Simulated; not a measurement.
## Stress against strain in K$_{2}$Se

```yaml
crystal:
  lattice:
    - [0.00000, 3.83800, 3.83800]
    - [3.83800, 0.00000, 3.83800]
    - [3.83800, 3.83800, 0.00000]
  atoms:
    - { symbol: K, position: [0.25000, 0.25000, 0.25000] }
    - { symbol: K, position: [0.75000, 0.75000, 0.75000] }
    - { symbol: Se, position: [0.00000, 0.00000, 0.00000] }
```

Atoms are numbered in the order listed.

The conventional cell has a = 7.676 Å, b = 7.676 Å, c = 7.676 Å, α = 90.00°, β = 90.00°, γ = 90.00°. Around K (atom 1) lie 4 Se at 3.32 Å. Se (atom 3) has 8 K at 3.32 Å as nearest neighbours.

The cell is COD entry 1011376, as deposited and not checked against the literature; nothing was relaxed.

Computed with DFT, LDA, all-electron LAPW, scalar-relativistic.

Numerical set-up: a Γ-centred 6×6×6 k mesh, Fermi–Dirac smearing of 0.03 eV, basis error target 1 meV/atom, no spin polarisation.

The strain is applied along the Cartesian axes of the cell as listed (the other components stay zero). Fractional coordinates are held (clamped ions).

σ is the change of stress from the unstrained cell, whose pressure is -1.48 GPa (positive in compression); in σ tension is positive, so slopes are stress–strain coefficients at that pressure.

Only quantities that a quadratic follows smoothly over the whole series are listed; rougher ones are left out.

| εxx = εyy | σzz (GPa) | σxx (GPa) |
| --- | --- | --- |
| -0.0200 | -0.32 | -0.75 |
| -0.0100 | -0.14 | -0.36 |
| 0.0000 | 0.00 | 0.00 |
| 0.0200 | 0.21 | 0.63 |

(1) Fit the series and read off the stiffness at zero strain.

(2) One run, at εxx = εyy = 0.0100, is withheld. Predict its row.

## Answers

(1) Least-squares fits y = p0 + p1 x + p2 x² to the rows give σzz (GPa): p1 = 13.2, p2 = -140; σxx (GPa): p1 = 34.5, p2 = -150. So 2 C12 = 13 GPa and C11 + C12 = 34 GPa.

(2) The fits give 0.12, 0.33; the run gave 0.12, 0.33.

Time and hardware: 5 timed runs behind this (inputs of 3 atoms) needed 14 to 20 s of wall time each (median 14 s), on one thread of Arm Neoverse V1 or Arm Neoverse V2. Launch command: `dft run input.yaml --threads 1 --pin off --max-ram 4096MiB --backend cpu --events-out ev --progress --plain --runs-dir out`. The hosts were shared with other jobs. The program was a development build.
